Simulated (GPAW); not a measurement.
Runs of GPAW 26.7.0 on TePb. Symmetry: Pm-3m, No. 221, cubic system. Conventional cell: a = 4.002 Å, b = 4.002 Å, c = 4.002 Å, α = 90.00°, β = 90.00°, γ = 90.00°. Pb (site symmetry m-3m) has 8 Te at 3.47 Å as nearest neighbours. Te (site symmetry m-3m) is surrounded by 8 Pb at 3.47 Å. Measurements of this composition are mostly on another form, of space group No. 225.

| task | level | potentials or basis | cell | k mesh | cutoff (eV) | smearing | eigensolver | maxiter | optimizer | fmax | max steps | mesh quality | gap on the mesh (eV) | pressure (GPa) | relaxed volume (Å³/atom) |
| --- | --- | --- | --- | --- | --- | --- | --- | --- | --- | --- | --- | --- | --- | --- | --- |
| relaxation of cell and atoms | BLYP+D4 | PAW data sets generated in the run's folder for this functional, pw | relaxed | 7 × 7 × 7 | 600 | fermi-dirac 0.05 eV | davidson | 150 | BFGS | 0.02 eV/Å | 100 | not flagged | none | 0.1 | (b) |
| single point | RPBE | the program's PAW data sets (release 1.2.1) made for this functional, pw | as given | 7 × 7 × 7 | 600 | gaussian 0.05 eV | - | 150 | - | - | - | not flagged | none | 1.4 | - |
| single point | PBE0 | GPAW PAW data sets (gpaw-data 1.2.1), pw | as given | 2 × 2 × 2 | 450 | fermi-dirac 0.05 eV | - | 60 | - | - | - | coarse | none | - | - |
| single point | LDA | the program's PAW data sets (release 1.2.1) made for this functional, pw | as given | 7 × 7 × 7 | 600 | gaussian 0.1 eV | - | 150 | - | - | - | not flagged | none | -4.2 | - |
| relaxation of cell and atoms | revPBE+D4 | the program's PAW data sets (release 1.2.1) made for this functional, pw | relaxed | 7 × 7 × 7 | 600 | fermi-dirac 0.05 eV | - | 150 | BFGS | 0.02 eV/Å | 40 | not flagged | none | -0.1 | 32.42 |
| relaxation of cell and atoms | RPBE+D4 | the program's PAW data sets (release 1.2.1) made for this functional, pw | relaxed | 7 × 7 × 7 | 600 | fermi-dirac 0.05 eV | - | 150 | LBFGS | 0.05 eV/Å | 60 | not flagged | none | 0.1 | 32.44 |
| relaxation of cell and atoms | RPBE+D3(BJ) | the program's PAW data sets (release 1.2.1) made for this functional, pw | relaxed to 20 GPa | 7 × 7 × 7 | 600 | fermi-dirac 0.05 eV | - | 150 | LBFGS | 0.05 eV/Å | 40 | not flagged | none | 19.6 | - |
| single point | HSE06 | GPAW PAW data sets (gpaw-data 1.2.1), pw | as given | 2 × 2 × 2 | 500 | fermi-dirac 0.05 eV | - | 60 | - | - | - | coarse | none | - | - |
| relaxation of cell and atoms | revPBE+D3(BJ) | the program's PAW data sets (release 1.2.1) made for this functional, pw | relaxed | 7 × 7 × 7 | 600 | fermi-dirac 0.05 eV | - | 150 | FIRE | 0.02 eV/Å | 40 | not flagged | none | 0.0 | 29.68 |
| relaxation of cell and atoms | BLYP+D3(BJ) | PAW data sets generated in the run's folder for this functional, pw | relaxed | 7 × 7 × 7 | 600 | fermi-dirac 0.05 eV | davidson | 150 | BFGS | 0.02 eV/Å | 60 | not flagged | none | -0.1 | (a) |

Alike in all rows: no spin polarisation.

Problem. Estimate the missing entries.

Solution. (a) 31.20; (b) 32.67.

Caveats: some runs use coarse meshes; the real-space grid changes only in steps as the cell moves (some runs); pairwise dispersion overbinds metals, which lowers pressure and volume (some runs); exact exchange converges slowly with the k mesh, and this mesh is small (some runs); the PAW data sets were made with another functional, which shifts forces and pressure a little (some runs); the volume moved by over 15 % at a fixed basis, so the end points are rough (some runs).

A k mesh can miss the band edges, and the runs leave out spin-orbit coupling on Pb, Te.

A gap of «none» marks a metal or a gap under the smearing width.

Runs at the PBE level aren't shown here.

Run times: 10 timed runs behind this (inputs of 2 atoms) took 15 s to 2.7 min of wall time each (median 79 s), on 1 to 4 threads or MPI ranks of Arm Neoverse V1. Of these: LDA single point, 15 s on one thread; RPBE+D3(BJ) cell relaxation, 53 s on one thread; BLYP+D3(BJ) cell relaxation, 78 s on one thread; revPBE+D4 cell relaxation, 81 s on one thread; BLYP+D4 cell relaxation, 98 s on one thread; revPBE+D3(BJ) cell relaxation, 2.7 min on one thread. This isn't a like-for-like benchmark. The hosts were shared with other jobs.
